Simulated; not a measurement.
The calculation used an electronic-structure code, DFT PBE, scalar-relativistic, plane waves, PAW.

Plane waves to 420 eV, a k mesh through Γ of 9×9×9 on the computed 4-atom cell and Gaussian smearing (0.10 eV); no spin polarisation.

```
Ca Mg
1.0
     5.10185    0.10578   -0.10578
     0.10578    5.10185    0.10578
    -0.10578    0.10578    5.10185
Ca Mg
3 1
Direct
  0.50659 0.50295 0.99067
  0.49705 0.00933 0.50659
  0.99067 0.49341 0.49705
  0.00570 0.99430 0.00570
```

**Question.** Is this geometry at equilibrium? Which atom feels the largest force?

**Answer.** It isn't. Atom 1 (Ca) feels (-0.15, 0.01, 0.21) eV/Å, 0.256 eV/Å in size, and symmetry-related atoms feel the same size.

**Question.** Give all forces and the stress.

**Answer.**
```
atom Fx Fy Fz
 Ca1  -0.147   0.006   0.210
 Ca2  -0.006  -0.210  -0.147
 Ca3   0.210   0.147  -0.006
 Mg4  -0.056   0.056  -0.056
```
Stress (GPa, compression positive):
```
 2.29 -0.70  0.70
-0.70  2.29 -0.70
 0.70 -0.70  2.29
```

The PBE single point behind this (4 atoms in its input) took 67 s (wall time) on one thread (processor not recorded). The command was `dft run input.yaml --threads 1 --pin off --max-ram 1331MiB --backend cpu --events-out ev --progress --plain --runs-dir out`. The program was a development build.
